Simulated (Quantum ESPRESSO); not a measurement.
Something may be wrong with this Quantum ESPRESSO 7.5 calculation of LiO.

The input pw.in:

```
&CONTROL
  calculation = 'scf'
  prefix = 'pwscf'
  outdir = './tmp'
  pseudo_dir = './pseudo'
  tprnfor = .true.
  tstress = .true.
  disk_io = 'nowf'
/
&SYSTEM
  ibrav = 2
  nat = 2
  ntyp = 2
  ecutwfc = 55
  ecutrho = 440
  nbnd = 10
  input_dft = 'pbesol'
  occupations = 'smearing'
  smearing = 'fd'
  degauss = 0.00367493
/
&ELECTRONS
  conv_thr = 4d-10
  electron_maxstep = 75
  mixing_beta = 0.5
/
ATOMIC_SPECIES
O     15.9990 O.pbe-n-kjpaw_psl.0.1.UPF
Li     6.9400 li_pbe_v1.4.uspp.F.UPF
CELL_PARAMETERS angstrom
   2.6716060000    0.0000000000    0.0000000000
   0.0000000000    2.6716060000    0.0000000000
   0.0000000000    0.0000000000    2.0466067200
ATOMIC_POSITIONS crystal
O      0.5000000000    0.5000000000    0.5000000000
Li     0.0000000000    0.0000000000    0.0000000000
K_POINTS automatic
10 10 12 0 0 0
```

Potentials or basis: SSSP 1.3 efficiency PBE.

Command:

```console
$ OMP_NUM_THREADS=1 mpirun -n 2 pw.x -nk 2 -in pw.in > pw.out
```

pw.out:

```text
This program is part of the open-source Quantum ESPRESSO suite
     for quantum simulation of materials; please cite
         "P. Giannozzi et al., J. Phys.:Condens. Matter 21 395502 (2009);
         "P. Giannozzi et al., J. Phys.:Condens. Matter 29 465901 (2017);
         "P. Giannozzi et al., J. Chem. Phys. 152 154105 (2020);
     in publications or presentations arising from this work. More details at

 %%%%%%%%%%%%%%%%%%%%%%%%%%%%%%%%%%%%%%%%%%%%%%%%%%%%%%%%%%%%%%%%%%%%%%%%%%%%%%
     Error in routine  iosys (1):
      invalid lattice parameters ( celldm or a )
 %%%%%%%%%%%%%%%%%%%%%%%%%%%%%%%%%%%%%%%%%%%%%%%%%%%%%%%%%%%%%%%%%%%%%%%%%%%%%%

     stopping ...

"abort". This may have caused other processes in the application to be
```

Q: Diagnose the run.

A: The program refused the input. The input holds a flaw that was put in on purpose: ibrav does not fit the cell card.

The PBEsol single point behind this (2 atoms in its input) lasted 0.79 s of wall time on 2 MPI ranks of Intel Xeon at 2.5 GHz (Skylake/Cascade Lake). The host was shared, so the time is rough.
